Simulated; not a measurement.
Crystal: MoWSe4.

```
W Mo Se
1.0
     3.32763    0.00000    0.00000
    -1.66381    2.88181    0.00000
     0.00000    0.00000   14.32333
W Mo Se
1 1 4
Direct
  0.33333 0.66667 0.00000
  0.00000 0.00000 0.50000
  0.00000 0.00000 0.88257
  0.33333 0.66667 0.61682
  0.33333 0.66667 0.38318
  0.00000 0.00000 0.11743
```

The cell comes from a database or a generator and needn't be the stable form of this composition.

* Program: an electronic-structure code
* Task: single point
* Functional: PBE
* Potentials or basis: built-in PAW
* Cutoff: 420 eV (not typed: the program's choice for these potentials)
* k mesh: 9 × 9 × 2
* Occupations: fermi-dirac, width 0.05 eV
* Spin: no spin polarisation

On this cell: pressure -0.6 GPa; largest force 0.115 eV/Å; band gap on the k mesh 1.22 eV, direct.

The same run follows on a disturbed copy (atoms moved at random, drawn with an rms of 0.05 Å):

```
W Mo Se
1.0
     3.32763    0.00000    0.00000
    -1.66381    2.88181    0.00000
     0.00000    0.00000   14.32333
W Mo Se
1 1 4
Direct
  0.33544 0.66910 0.99959
  0.98234 0.98537 0.49813
  0.00957 0.00436 0.87939
  0.34297 0.67109 0.61547
  0.33208 0.66293 0.38429
  0.99880 0.99302 0.11788
```

Question: What does the disturbed cell give?

Answer: The energy moves by +11.7 meV/atom; pressure -0.8 GPa; largest force 1.269 eV/Å; band gap on the k mesh 1.12 eV, direct.

Forces in eV/Å, atoms in the order of the input:
```
W    0.209 -0.183 -0.354
Mo   0.830  0.731  0.622
Se  -0.164 -0.031  0.697
Se  -0.492 -0.437 -0.090
Se  -0.337 -0.293 -0.533
Se  -0.046  0.213 -0.342
```

Stress tensor (GPa, compression positive):
```
-0.35  0.27 -0.09
 0.27 -1.15  0.18
-0.09  0.18 -1.01
```

Caveats: odd divisions of the mesh miss points on the zone boundary, where band edges often lie, so the gap on the mesh can be too wide; spin-orbit coupling is left out, which moves the levels of the heavy elements; this functional lacks dispersion, which binds the layers, so the pressure and a relaxed spacing across them are unreliable (some runs).

A k mesh can miss the band edges.

Of two timed runs behind this (PBE single point; inputs of 6 atoms), the shorter took 6.7 s of wall time and the longer 34 s, on 2 threads of Arm Neoverse V2. Launch command: `dft run input.yaml --threads 2 --pin off --max-ram 5120MiB --backend cpu --events-out ev --progress --plain --runs-dir out`. The hosts were shared, and the program was a development build.
